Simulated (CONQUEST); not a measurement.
The system is BAs.

```
As B
1.0
     3.37785    0.00000    0.00000
     0.00000    3.37785    0.00000
     0.00000    0.00000    4.77700
As B
2 2
Direct
  0.48130 0.00002 0.74960
  0.98130 0.50002 0.24960
  0.47566 0.51279 0.49052
  0.97566 0.01279 0.99052
```

The cell isn't the ideal one: atoms moved at random, drawn with an rms of 0.05 Å.

Program: CONQUEST 1.3. Alike in all runs: task single point; level PBE; no spin polarisation; cell atoms moved at random, drawn with an rms of 0.05 Å.

Order these runs on this cell by their pressure, lowest first.
A. potentials or basis PseudoDojo NC PBE, SZ, grid cutoff 120 Ha; k mesh 8 × 8 × 6; smearing fermi-dirac 0.05 eV; solver diagonalisation; SCF tolerance 1e-06
B. potentials or basis PseudoDojo NC PBE, DZ, grid cutoff 120 Ha; k mesh 8 × 8 × 6; smearing fermi-dirac 0.05 eV; solver diagonalisation; SCF tolerance 1e-06
C. potentials or basis PseudoDojo NC PBE, SZ, linear scaling with L range 14 bohr, grid cutoff 120 Ha; smearing none (density matrix without k points); solver linear scaling; SCF tolerance 1e-05

B (7.9 GPa), A (12.7 GPa), C (18.2 GPa).

Caveats: the atomic basis is small; the basis of atomic orbitals isn't converged, which shifts pressures, moduli and gaps; the density matrix is cut off at a finite range, which raises the energy and shifts forces and pressure (some runs).

Run times: 3 timed runs behind this (PBE single point) needed 21 s to 3.8 min of wall time each, on one thread of AMD EPYC 7R43 (Zen 3) or Intel Xeon Platinum 8375C (Ice Lake). Launch command of the longest: `OMP_NUM_THREADS=1 Conquest`. The hosts were shared with other jobs, which can slow a run.
